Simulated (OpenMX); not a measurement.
## AlPt in OpenMX: convergence with criterion

AlPt:

```
CELL_PARAMETERS angstrom
3.09155 0.00000 0.00000
0.00000 3.09155 0.00000
0.00000 0.00000 3.09155
ATOMIC_POSITIONS crystal
Pt 0.52249 0.51890 0.48789
Al 0.99932 0.99095 0.99059
```

The cell comes from a database or a generator and needn't be the stable form of this composition.

The cell isn't the ideal one: atoms moved at random, drawn with an rms of 0.1 Å.

| Property | Result |
| --- | --- |
| Program | OpenMX 3.8.5 |
| Task | convergence study |
| Functional | PBE |
| Potentials or basis | OpenMX 2013 PBE set, Pt7.0-s3p2d2, Al7.0-s2p1d1, grid cutoff 400 Ry |
| k mesh | 7 × 7 × 7 |
| Occupations | fermi-dirac, width 0.05 eV |
| Spin | no spin polarisation |

These are the settings of the first run; the series varies criterion, with any setting tied to it.

Hardware: 1 thread of Intel(R) Xeon(R) Platinum 8259CL CPU @ 2.50GHz (Skylake/Cascade Lake), on a shared host.

```
criterion  energy less the tightest run, at zero smearing (meV/atom)  SCF cycles  CPU time (s)  peak memory (GiB)
   1.0e-3                                                       0.00          10           140               0.66
   1.0e-4                                                       0.00          10           140               0.66
   1.0e-5                                                       0.00          14           160               0.66
   1.0e-6                                                       0.00          15           160               0.66
   1.0e-7                                                       0.00          15           160               0.66
   1.0e-8                                                       0.00          17           170               0.66
   1.0e-9                                                       0.00          17           170               0.66
  1.0e-10                                                       0.00          19           170               0.66
```

Against the tightest run, the energy stays within 1 meV/atom from 1.0e-3 on. The tightest run that finished is the yardstick and may itself not be fully converged.

Caveat, for the tightest run too: the basis of atomic orbitals isn't converged, which shifts pressures, moduli and gaps. Spin-orbit coupling is left out, which matters for the levels of Pt.
